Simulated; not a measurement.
## MnPt3: the effect of starting spin order

The system is MnPt3.

```
CELL_PARAMETERS angstrom
3.90000 0.00000 0.00000
0.00000 3.90000 0.00000
0.00000 0.00000 3.90000
ATOMIC_POSITIONS crystal
Pt 0.50000 0.50000 0.00000
Pt 0.50000 0.00000 0.50000
Pt 0.00000 0.50000 0.50000
Mn 0.00000 0.00000 0.00000
```

Alike in all runs:

| Quantity | Value |
| --- | --- |
| Program | unnamed code |
| Task | single point |
| Functional | PBE |
| Potentials or basis | built-in PAW |
| Cutoff | 420 eV (not typed: the program's choice for these potentials) |
| k mesh | 7 × 7 × 7 |
| Occupations | fermi-dirac, width 0.05 eV |

```csv
starting spin order,spin,starting moments,energy over the lowest run (meV/atom),final net moment (μB),final largest site moment (μB)
spin off,no spin polarisation,-,?,?,?
fm,"collinear spin, ferromagnetic start","[0.0, 0.0, 0.0, 4.0] μB",0.0,4.23,3.76
random,"collinear spin, random start","[0.0, 0.0, 0.0, 4.24] μB",0.0,4.23,3.76
"ferromagnetic start, larger moments","collinear spin, ferromagnetic start","[0.0, 0.0, 0.0, 5.5] μB",0.0,4.23,3.76
```

Question: What does the run with starting spin order spin off give?

Answer: Energy over the lowest run 377.3 meV/atom; final net moment 0.00 μB; final largest site moment 0.00 μB.

Run times: 4 timed runs behind this (PBE single point; inputs of 4 atoms) took 2.1 to 5.1 s of wall time each, on 2 threads of Arm Neoverse V1. Launch command: `dft run input.yaml --threads 2 --pin off --max-ram 5632MiB --backend cpu --events-out ev --progress --plain --runs-dir out`. The hosts were shared, and the program was a development build.
